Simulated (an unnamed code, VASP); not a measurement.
# GaP (F-43m) in two plane-wave programs, part 2 of 2

Wanted: the spread between two codes on one cell, functional and k mesh. Of the first pair: The cell is taken from a series of runs on this material, whose earlier steps may have relaxed, scaled, displaced or heated it; both programs get it as it stands.

VASP 6.6.1 and the unnamed code.

So far, gap on the k-mesh: step 4 (comparison) 1.58.

### Step 6. VASP: single point, PBE, start cell, pair 2

Level of this step: PBE; plane waves and PAW (Ga_d, P) (VASP).

The same cell, functional and mesh now go to VASP, with its own data sets.

Contents of INCAR:

```
SYSTEM = GaP
PREC = Accurate
ENCUT = 400
EDIFF = 1E-06
NELM = 120
ISMEAR = 0
SIGMA = 0.01
LREAL = Auto
ALGO = Normal
GGA = PE
NBANDS = 336
LORBIT = 11
LWAVE = .FALSE.
LCHARG = .FALSE.
ISIF = 2
ISYM = 2
LASPH = .TRUE.
GGA_COMPAT = .FALSE.
EFERMI = MIDGAP
NCORE = 2
```

Contents of POSCAR:

```
GaP
1.0
   11.0102569600      0.0000000000      0.0000000000
    0.0000000000      0.0000000000    -11.0102569600
    0.0000000000     11.0102569600      0.0000000000
Ga P
32 32
Direct
    0.9999999900      0.9999999900      0.9999999900
    0.9999999900      0.2499999900      0.2499999900
    0.2499999900      0.9999999900      0.2499999900
    0.2499999900      0.2499999900      0.9999999900
    0.9999999900      0.9999999900      0.4999999900
    0.9999999900      0.2499999900      0.7499999900
    0.2499999900      0.9999999900      0.7499999900
    0.2499999900      0.2499999900      0.4999999900
    0.9999999900      0.4999999900      0.9999999900
    0.9999999900      0.7499999900      0.2499999900
    0.2499999900      0.4999999900      0.2499999900
    0.2499999900      0.7499999900      0.9999999900
    0.9999999900      0.4999999900      0.4999999900
    0.9999999900      0.7499999900      0.7499999900
    0.2499999900      0.4999999900      0.7499999900
    0.2499999900      0.7499999900      0.4999999900
    0.4999999900      0.9999999900      0.9999999900
    0.4999999900      0.2499999900      0.2499999900
    0.7499999900      0.9999999900      0.2499999900
    0.7499999900      0.2499999900      0.9999999900
    0.4999999900      0.9999999900      0.4999999900
    0.4999999900      0.2499999900      0.7499999900
    0.7499999900      0.9999999900      0.7499999900
    0.7499999900      0.2499999900      0.4999999900
    0.4999999900      0.4999999900      0.9999999900
    0.4999999900      0.7499999900      0.2499999900
    0.7499999900      0.4999999900      0.2499999900
    0.7499999900      0.7499999900      0.9999999900
    0.4999999900      0.4999999900      0.4999999900
    0.4999999900      0.7499999900      0.7499999900
    0.7499999900      0.4999999900      0.7499999900
    0.7499999900      0.7499999900      0.4999999900
    0.1249999900      0.1249999900      0.1249999900
    0.1249999900      0.3749999900      0.3749999900
    0.3749999900      0.1249999900      0.3749999900
    0.3749999900      0.3749999900      0.1249999900
    0.1249999900      0.1249999900      0.6249999900
    0.1249999900      0.3749999900      0.8749999900
    0.3749999900      0.1249999900      0.8749999900
    0.3749999900      0.3749999900      0.6249999900
    0.1249999900      0.6249999900      0.1249999900
    0.1249999900      0.8749999900      0.3749999900
    0.3749999900      0.6249999900      0.3749999900
    0.3749999900      0.8749999900      0.1249999900
    0.1249999900      0.6249999900      0.6249999900
    0.1249999900      0.8749999900      0.8749999900
    0.3749999900      0.6249999900      0.8749999900
    0.3749999900      0.8749999900      0.6249999900
    0.6249999900      0.1249999900      0.1249999900
    0.6249999900      0.3749999900      0.3749999900
    0.8749999900      0.1249999900      0.3749999900
    0.8749999900      0.3749999900      0.1249999900
    0.6249999900      0.1249999900      0.6249999900
    0.6249999900      0.3749999900      0.8749999900
    0.8749999900      0.1249999900      0.8749999900
    0.8749999900      0.3749999900      0.6249999900
    0.6249999900      0.6249999900      0.1249999900
    0.6249999900      0.8749999900      0.3749999900
    0.8749999900      0.6249999900      0.3749999900
    0.8749999900      0.8749999900      0.1249999900
    0.6249999900      0.6249999900      0.6249999900
    0.6249999900      0.8749999900      0.8749999900
    0.8749999900      0.6249999900      0.8749999900
    0.8749999900      0.8749999900      0.6249999900
```

Contents of KPOINTS:

```
Points of the shifted mesh
1
Reciprocal
 0.2500000000  0.2500000000  0.2500000000 1
```

The projector-augmented-wave data sets are Ga_d and P (PBE family, release 64).

Command:

```
$ mpirun -np 8 vasp_std
```

Numbers of over 12 decimals in the logs are rounded to 6 here.

Output:

```text
[banner, memory and clock lines left out]
running    8 mpi-ranks, on    1 nodes
[...]
LDA part: xc-table for (Slater+PW92), standard interpolation
 POSCAR, INCAR and KPOINTS ok, starting setup
[...]
entering main loop
       N       E                     dE             d eps       ncg     rms          rms(c)
DAV:   1     0.692979645487E+04    0.69298E+04   -0.19456E+05   680   0.217E+03
DAV:   2     0.132439486403E+04   -0.56054E+04   -0.54674E+04   696   0.624E+02
DAV:   3    -0.109405034158E+03   -0.14338E+04   -0.13193E+04   800   0.216E+02
DAV:   4    -0.291606812372E+03   -0.18220E+03   -0.17929E+03   848   0.711E+01
[...]
DAV:  15    -0.292046426384E+03    0.90615E-04   -0.34582E-04   704   0.241E-02    0.951E-03
DAV:  16    -0.292046430599E+03   -0.42150E-05   -0.43238E-05   824   0.118E-02    0.196E-02
DAV:  17    -0.292046430773E+03   -0.17442E-06   -0.16435E-06   520   0.263E-03
   1 F= -.29204643E+03 E0= -.29204643E+03  d E =0.000000E+00
```

From OUTCAR (step 6):

```text
  Total       -1.5247213     -1.5247213     -1.5247213      0.0000000     -0.0000000     -0.0000000
  in kB       -1.8302427     -1.8302427     -1.8302427      0.0000000     -0.0000000     -0.0000000
  external PRESSURE =      -1.8302427 kB  Pullay stress =       0.0000000 kB

 POSITION                                       TOTAL-FORCE (eV/Angst)
 -----------------------------------------------------------------------------------
     11.01026     11.01026    -11.01026        -0.000000     -0.000000      0.000000
     11.01026      2.75256     -2.75256        -0.000000     -0.000000      0.000000
      2.75256      2.75256    -11.01026        -0.000000     -0.000000      0.000000
      2.75256     11.01026     -2.75256        -0.000000     -0.000000      0.000000
     11.01026      5.50513    -11.01026        -0.000000     -0.000000     -0.000000
     11.01026      8.25769     -2.75256        -0.000000     -0.000000     -0.000000
      2.75256      8.25769    -11.01026        -0.000000     -0.000000      0.000000
      2.75256      5.50513     -2.75256         0.000000     -0.000000      0.000000
     11.01026     11.01026     -5.50513         0.000000     -0.000000     -0.000000
     11.01026      2.75256     -8.25769         0.000000     -0.000000      0.000000
      2.75256      2.75256     -5.50513         0.000000     -0.000000      0.000000
      2.75256     11.01026     -8.25769        -0.000000     -0.000000     -0.000000
     11.01026      5.50513     -5.50513         0.000000     -0.000000     -0.000000
     11.01026      8.25769     -8.25769        -0.000000     -0.000000      0.000000
[...]
-----------------------------------------------------------------------------------
    total drift:                                0.001759      0.001759     -0.001759

  FREE ENERGIE OF THE ION-ELECTRON SYSTEM (eV)
  ---------------------------------------------------
  free  energy   TOTEN  =      -292.0464307733 eV

  energy  without entropy=     -292.0464307733  energy(sigma->0) =     -292.04643077

[... 2 further parts left out ...]
```

The run ends at a pressure of -0.18 GPa.

### Step 7. Comparison

What differs besides the data sets and the points named for the pairs above, as far as they apply: the cutoff is 420 eV in the unnamed code and 400 eV in VASP (PREC = Accurate, projectors in real space). Total energies have different zeros and are not compared.

The largest component of a force difference here is 14 meV/Å.

### Step 8. The unnamed code: relaxation, PBE

This run makes the geometry at which the two programs are then compared.

The structure compared here is the end of the unnamed-code relaxation.

This is the run of step 5 again, met here at its other cell.

### Step 9. VASP: single point, PBE, relaxed atoms in a fixed cell, pair 3

The same cell, functional and mesh now go to VASP, with its own data sets.

INCAR is that of step 6.

Contents of POSCAR:

```
GaP
1.0
   11.0102569600      0.0000000000      0.0000000000
    0.0000000000      0.0000000000    -11.0102569600
    0.0000000000     11.0102569600      0.0000000000
Ga P
32 32
Direct
    0.0000000000      0.0000000000      0.0000000000
    0.0000000000      0.2500000000      0.2500000000
    0.2500000000      0.0000000000      0.2500000000
    0.2500000000      0.2500000000      0.0000000000
    0.0000000000      0.0000000000      0.5000000000
    0.0000000000      0.2500000000      0.7500000000
    0.2500000000      0.0000000000      0.7500000000
    0.2500000000      0.2500000000      0.5000000000
    0.0000000000      0.5000000000      0.0000000000
    0.0000000000      0.7500000000      0.2500000000
    0.2500000000      0.5000000000      0.2500000000
    0.2500000000      0.7500000000      0.0000000000
    0.0000000000      0.5000000000      0.5000000000
    0.0000000000      0.7500000000      0.7500000000
    0.2500000000      0.5000000000      0.7500000000
    0.2500000000      0.7500000000      0.5000000000
    0.5000000000      0.0000000000      0.0000000000
    0.5000000000      0.2500000000      0.2500000000
    0.7500000000      0.0000000000      0.2500000000
    0.7500000000      0.2500000000      0.0000000000
    0.5000000000      0.0000000000      0.5000000000
    0.5000000000      0.2500000000      0.7500000000
    0.7500000000      0.0000000000      0.7500000000
    0.7500000000      0.2500000000      0.5000000000
    0.5000000000      0.5000000000      0.0000000000
    0.5000000000      0.7500000000      0.2500000000
    0.7500000000      0.5000000000      0.2500000000
    0.7500000000      0.7500000000      0.0000000000
    0.5000000000      0.5000000000      0.5000000000
    0.5000000000      0.7500000000      0.7500000000
    0.7500000000      0.5000000000      0.7500000000
    0.7500000000      0.7500000000      0.5000000000
    0.1250000000      0.1250000000      0.1250000000
    0.1250000000      0.3750000000      0.3750000000
    0.3750000000      0.1250000000      0.3750000000
    0.3750000000      0.3750000000      0.1250000000
    0.1250000000      0.1250000000      0.6250000000
    0.1250000000      0.3750000000      0.8750000000
    0.3750000000      0.1250000000      0.8750000000
    0.3750000000      0.3750000000      0.6250000000
    0.1250000000      0.6250000000      0.1250000000
    0.1250000000      0.8750000000      0.3750000000
    0.3750000000      0.6250000000      0.3750000000
    0.3750000000      0.8750000000      0.1250000000
    0.1250000000      0.6250000000      0.6250000000
    0.1250000000      0.8750000000      0.8750000000
    0.3750000000      0.6250000000      0.8750000000
    0.3750000000      0.8750000000      0.6250000000
    0.6250000000      0.1250000000      0.1250000000
    0.6250000000      0.3750000000      0.3750000000
    0.8750000000      0.1250000000      0.3750000000
    0.8750000000      0.3750000000      0.1250000000
    0.6250000000      0.1250000000      0.6250000000
    0.6250000000      0.3750000000      0.8750000000
    0.8750000000      0.1250000000      0.8750000000
    0.8750000000      0.3750000000      0.6250000000
    0.6250000000      0.6250000000      0.1250000000
    0.6250000000      0.8750000000      0.3750000000
    0.8750000000      0.6250000000      0.3750000000
    0.8750000000      0.8750000000      0.1250000000
    0.6250000000      0.6250000000      0.6250000000
    0.6250000000      0.8750000000      0.8750000000
    0.8750000000      0.6250000000      0.8750000000
    0.8750000000      0.8750000000      0.6250000000
```

KPOINTS is that of step 6.

Command:

```
$ mpirun -np 8 vasp_std
```

Output:

```text
[... set-up lines as in an earlier step ...]
 entering main loop
       N       E                     dE             d eps       ncg     rms          rms(c)
DAV:   1     0.692979666414E+04    0.69298E+04   -0.19456E+05   680   0.217E+03
DAV:   2     0.132439480314E+04   -0.56054E+04   -0.54674E+04   696   0.624E+02
DAV:   3    -0.109405005083E+03   -0.14338E+04   -0.13193E+04   800   0.216E+02
DAV:   4    -0.291606806221E+03   -0.18220E+03   -0.17929E+03   848   0.711E+01
[...]
DAV:  15    -0.292046425872E+03    0.90615E-04   -0.34581E-04   704   0.241E-02    0.951E-03
DAV:  16    -0.292046430089E+03   -0.42166E-05   -0.43241E-05   824   0.118E-02    0.196E-02
DAV:  17    -0.292046430262E+03   -0.17304E-06   -0.16435E-06   520   0.263E-03
   1 F= -.29204643E+03 E0= -.29204643E+03  d E =0.000000E+00
```

Parts of OUTCAR (step 9):

```text
  Total       -1.5247093     -1.5247093     -1.5247093     -0.0000000      0.0000000      0.0000000
  in kB       -1.8302283     -1.8302283     -1.8302283     -0.0000000      0.0000000      0.0000000
  external PRESSURE =      -1.8302283 kB  Pullay stress =       0.0000000 kB

 POSITION                                       TOTAL-FORCE (eV/Angst)
 -----------------------------------------------------------------------------------
      0.00000      0.00000      0.00000         0.000000      0.000000     -0.000000
      0.00000      2.75256     -2.75256         0.000000     -0.000000     -0.000000
      2.75256      2.75256      0.00000         0.000000     -0.000000     -0.000000
      2.75256      0.00000     -2.75256        -0.000000      0.000000      0.000000
      0.00000      5.50513      0.00000        -0.000000     -0.000000      0.000000
      0.00000      8.25769     -2.75256         0.000000      0.000000      0.000000
      2.75256      8.25769      0.00000        -0.000000     -0.000000     -0.000000
      2.75256      5.50513     -2.75256         0.000000     -0.000000     -0.000000
      0.00000      0.00000     -5.50513        -0.000000      0.000000      0.000000
      0.00000      2.75256     -8.25769        -0.000000     -0.000000      0.000000
      2.75256      2.75256     -5.50513         0.000000     -0.000000     -0.000000
      2.75256      0.00000     -8.25769         0.000000      0.000000      0.000000
      0.00000      5.50513     -5.50513         0.000000     -0.000000     -0.000000
      0.00000      8.25769     -8.25769         0.000000     -0.000000      0.000000
[...]
-----------------------------------------------------------------------------------
    total drift:                                0.000000      0.000000      0.000000

  FREE ENERGIE OF THE ION-ELECTRON SYSTEM (eV)
  ---------------------------------------------------
  free  energy   TOTEN  =      -292.0464302617 eV

  energy  without entropy=     -292.0464302617  energy(sigma->0) =     -292.04643026

[... 2 parts as in an earlier step ...]
```

The run ends at a pressure of -0.18 GPa.

### Step 10. Differences

Both answers:

```
              quantity  unnamed  VASP  difference
gap on the k mesh (eV)   1.918  1.927      -0.010
```

The largest component of a force difference here is 14 meV/Å. A gap on the mesh is an upper bound, since the band edges may lie between its points.

### Step 11. What came out

```
difference in gap on the k mesh (single point, PBE, pair 1)                        : 0.0032 eV
r.m.s. force difference (single point, PBE, start cell, pair 2)                    : 14 meV/Å
r.m.s. force difference (single point, PBE, relaxed atoms in a fixed cell, pair 3) : 14 meV/Å
```

What this shows: The r.m.s. force difference is 14 meV/Å (single point, PBE, start cell, pair 2), beyond the 12 meV/Å picked in this series as the mark of a large difference. What causes the difference of the single point, PBE, start cell, pair 2 pair stays open here. What causes the difference of the single point, PBE, relaxed atoms in a fixed cell, pair 3 pair stays open here. How closely two codes agree says nothing of how well the functional describes the real material.

[Lines on the potential files, build, host, timing and source positions are cut from VASP's logs without a mark.]

[Logs are printed without paths, hosts, clocks, repeated set-up lines and the standing remarks that a program may print on its own settings, such as how far it seeks lower states.]

[Hosts, paths, dates, database ids (printed as entryN), source tags and the programs' standing remarks are cut or masked in the printed files.]

[VASP runs that did not converge can be left out without a line of their own.]
